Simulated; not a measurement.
# SrPb3: energy and pressure over a range of volumes

One table from this session's results is given with a row withheld; the runs are named, their logs left out.

Method: DFT LDA, scalar-relativistic.

### The system as given

Symmetry: P4/mmm, No. 123, tetragonal system. Conventional cell: a = 4.955 Å, b = 4.955 Å, c = 5.025 Å, α = 90.00°, β = 90.00°, γ = 90.00°. Around Sr (site symmetry 4/mmm) lie 12 Pb at 3.50 to 3.53 Å. Around Pb (site symmetry 4/mmm) lie 4 Sr at 3.50 Å and 8 Pb at 3.53 Å. Pb (site symmetry mmm) is surrounded by 8 Pb at 3.50 to 3.53 Å and 4 Sr at 3.53 Å.

Coordinates:

```cif
data_structure
_symmetry_space_group_name_H-M 'P4/mmm'
_symmetry_Int_Tables_number 123
_cell_length_a 4.9550
_cell_length_b 4.9550
_cell_length_c 5.0250
_cell_angle_alpha 90.000
_cell_angle_beta 90.000
_cell_angle_gamma 90.000
_cell_volume 123.37
loop_
_atom_site_label
_atom_site_type_symbol
_atom_site_symmetry_multiplicity
_atom_site_Wyckoff_symbol
_atom_site_fract_x
_atom_site_fract_y
_atom_site_fract_z
_atom_site_occupancy
Sr1 Sr 1 a 0.00000 0.00000 0.00000 1
Pb1 Pb 1 c 0.50000 0.50000 0.00000 1
Pb2 Pb 2 e 0.00000 0.50000 0.50000 1
```

The file gives the conventional cell by its symmetry; the runs use the cell typed in the input.

Atoms are numbered in the order of the input: Sr1, Pb2, Pb3, Pb4.

Set-up of the first run:

The input, input.yaml:

```yaml
crystal:
  lattice:
    - [4.8880323313, 0.0, 0.0]
    - [0.0, 4.8880323313, 0.0]
    - [0.0, 0.0, 4.9570862694]
  atoms:
    - { symbol: Sr, position: [0.0, 0.0, 0.0] }
    - { symbol: Pb, position: [0.5, 0.5, 0.0] }
    - { symbol: Pb, position: [0.0, 0.5, 0.5] }
    - { symbol: Pb, position: [0.5, 0.0, 0.5] }
kpoints:
  mp_grid: { grid: [7, 7, 7] }
  band_path:
    path:
      - [0.0, 0.0, 0.0]
      - [0.0, 0.5, 0.0]
      - [0.5, 0.5, 0.0]
      - [0.0, 0.0, 0.0]
      - [0.0, 0.0, 0.5]
      - [0.0, 0.5, 0.5]
      - [0.5, 0.5, 0.5]
      - [0.0, 0.0, 0.5]
      - [0.0, 0.5, 0.0]
    npoints: 5
scf:
  occupations: { method: fermi_dirac, width: 0.03 }
hamiltonian:
  xc: lda
  pseudopotentials: { kind: all_electron, lapw: { basis_error: 0.001 } }
output:
  forces: true
  stress: true
  eigenvalues: true
```

Run with:

```bash
$ dft run input.yaml --threads 1 --pin off --max-ram 4096MiB --backend cpu --events-out ev --progress --plain --runs-dir out
```

Among the steps run: Volume × 0.96, LAPW; Volume × 0.96, PAW; Volume × 0.96, crystal datasets; Volume × 0.99, LAPW; Volume × 0.99, PAW; Volume × 0.99, crystal datasets; Volume × 1.02, LAPW; Volume × 1.02, PAW; Volume × 1.02, crystal datasets; Volume × 1.06, LAPW; Volume × 1.06, PAW; Volume × 1.06, crystal datasets.

One table of the session follows, with a row left open; its other results are not shown here.

```
          method  volume (Å³/atom)  pressure (GPa)
            LAPW            29.610           -0.95
            LAPW            30.535           -2.10
            LAPW            31.460           -3.07
            LAPW            32.694           -4.10
             PAW            29.610           -0.95
             PAW            30.535               ?
             PAW            31.460           -3.07
             PAW            32.694           -4.11
crystal datasets            29.610           -0.95
crystal datasets            30.535           -2.10
crystal datasets            31.460           -3.07
crystal datasets            32.694           -4.11
```

Estimate the missing values for PAW, 30.535.

**Answer.** pressure (GPa): -2.11. In the column «pressure (GPa)» it lies between crystal datasets, 31.460 (-3.07) and LAPW, 30.535 (-2.10).

Limits of these values: Warnings in the runs' records: gradients without spin orbit, crystal datasets made.

Cost: 12 timed runs behind this (inputs of 4 atoms) took 14 s to 1.9 min of wall time each (median 22 s), on one thread of Arm Neoverse V1. The hosts were shared with other jobs. The program was a development build.
